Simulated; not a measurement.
LiCd$_{3}$: what symmetry allows forces and stress to be

```yaml
crystal:
  lattice:
    - [0.00000, 3.47861, 3.47861]
    - [3.47861, 0.00000, 3.47861]
    - [3.07100, 3.07100, 0.40761]
  atoms:
    - { symbol: Li, position: [0.98648, 0.98648, 0.04057] }
    - { symbol: Cd, position: [0.25748, 0.25748, 0.22756] }
    - { symbol: Cd, position: [0.74904, 0.74904, 0.75289] }
    - { symbol: Cd, position: [0.50701, 0.50701, 0.47898] }
```

Method: DFT PBE, scalar-relativistic, plane waves, PAW.

Plane waves to 420 eV, a k mesh through Γ of 12×12×12 on the computed 4-atom cell and Gaussian smearing (0.10 eV); no spin polarisation.

This distorted cell has space group R3m, with 6 operations.

Task: Without a calculation: in which directions can each atom feel a force?

Result: A force must be left unchanged by every operation that keeps its atom in place, so it lies in the space that those operations leave fixed. Atoms that the group maps onto each other feel forces of one size.
```
atom site symmetry operations at the site equivalent to atom allowed force (Cartesian)
 Li1             3m                       6                   1  along (0.58, 0.58, -0.58)
 Cd2             3m                       6                   2  along (0.58, 0.58, -0.58)
 Cd3             3m                       6                   3  along (0.58, 0.58, -0.58)
 Cd4             3m                       6                   4  along (0.58, 0.58, -0.58)
```

That leaves 4 independent force components of 12, tied by 1 condition that the forces sum to zero, so 3 remain. A relaxation in this cell that keeps the symmetry moves the atoms in these directions alone.

Task: And the stress tensor?

Result: It must be invariant under the point group, which leaves 2 independent components: xx = yy, xx = zz, yy = zz, yz = xz. Further linear relations between components hold in this frame.

Task: Do the computed values obey this?

Result: Yes. Forces (eV/Å):
```
Li1 -0.584 -0.584  0.584
Cd2  1.183  1.183 -1.183
Cd3 -1.184 -1.184  1.184
Cd4  0.585  0.585 -0.585
```

Stress (GPa, compression positive, xx yy zz yz xz xy): 18.06 18.06 18.06 -14.82 -14.82 14.82. The program imposes the same operations on density, forces and stress, so this confirms the analysis and is no independent test of the calculation.

Timing: the PBE single point behind this (4 atoms in its input) needed 99 s of wall time on one thread (processor not recorded). The program was a development build.
